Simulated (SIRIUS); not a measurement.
# CeO2 under changes of volume

One of the cells (13.439 Å³/atom); the others are scaled copies at fixed shape and fractional positions:

```
CELL_PARAMETERS angstrom
0.00000 2.72156 2.72156
2.72156 0.00000 2.72156
2.72156 2.72156 0.00000
ATOMIC_POSITIONS crystal
Ce 0.00000 0.00000 0.00000
O 0.75000 0.75000 0.75000
O 0.25000 0.25000 0.25000
```

| Quantity | Value |
| --- | --- |
| Program | SIRIUS 7.12.0 |
| Functional | PBEsol |
| Potentials or basis | all-electron FP-LAPW |
| Cutoff | 276 eV |
| Basis | apw+lo standard |
| k mesh | 9 × 9 × 9 |
| Occupations | fermi-dirac, width 0.05 eV |
| Spin | collinear spin, ferromagnetic start |
| Starting moments | [1.0, 0.0, 0.0] μB |

```csv
volume (Å³/atom),energy over the lowest point (meV/atom),gap on the mesh (eV)
12.385,24.65,2.25
12.648,?,?
12.912,0.00,2.13
13.439,3.40,2.01
13.702,13.65,1.95
13.966,28.96,1.89
```

Problem. What does the run at 12.648 Å³/atom give?

Solution. Energy over the lowest point 8.44 meV/atom; gap on the mesh 2.19 eV.

Worked out: A Birch-Murnaghan fit of order 3 (a polynomial in V^(-2/3)) to the other rows has its minimum at 13.10 Å³/atom with B0 = V·E''(V) = 194 GPa and B' = 4.8. It gives 8.43 meV/atom at 12.648 Å³/atom, against the run's 8.44. A straight line through the other rows of the gap, of slope -2.99 eV per unit of ln V, gives 2.19 eV, against the run's 2.19.

Energies are extrapolated to zero smearing.

Caveats: the magnetic or orbital state may not be the lowest; spin-orbit coupling is left out, which moves the levels of the heavy elements; an odd mesh through Γ misses points on the zone boundary, where band edges often lie; without U or exact exchange the f levels are misplaced, which can shift volumes.

Run times: 6 timed runs behind this (PBEsol equation of state; inputs of 3 atoms) took 3.6 to 7.3 min of wall time each (median 3.7 min), on 2 threads of Intel Xeon Platinum 8259CL (Skylake/Cascade Lake). The hosts were shared, so the times are rough.
